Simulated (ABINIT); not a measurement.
The system is SiC (Moissanite 3C).

```
CELL_PARAMETERS angstrom
0.00000 2.17900 2.17900
2.17900 0.00000 2.17900
2.17900 2.17900 0.00000
ATOMIC_POSITIONS crystal
Si 0.00000 0.00000 0.00000
C 0.75000 0.75000 0.75000
```

Base run:

```yaml
Program: ABINIT 10.8.3 (patched build)
Functional: HLE16
Potentials_or_basis: PseudoDojo NC SR PBE v0.4.1 standard
Cutoff: 1116 eV
k_mesh: 10 × 10 × 10
Occupations: fermi-dirac, width 0.05 eV
Spin: no spin polarisation
```

Its results: band gap on the k mesh 2.19 eV, indirect (least direct gap 5.21 eV); pressure -41.3 GPa.

Task: The run is repeated on the same cell with these changes: functional from HLE16 to HCTH407. What comes out?

Result: Band gap on the k mesh 1.75 eV, indirect (least direct gap 4.91 eV); pressure -1.5 GPa.

Caveats: the potentials were made for another functional, which shifts forces and pressure; the cell as given lies far from equilibrium (some runs); the potentials were made for a functional far from this one (some runs); so large a pressure means that the cell lies far from this level's equilibrium, or that cutoff or potentials fall short (some runs).

Wall times with 2 atoms in the input: HCTH407 band structure, 53 s; HLE16 band structure, 57 s. They ran on one thread of Arm Neoverse V1. Launch command: `abinit run.abi > log 2>&1`. Each time covers all that its run computed. The hosts were shared with other jobs.
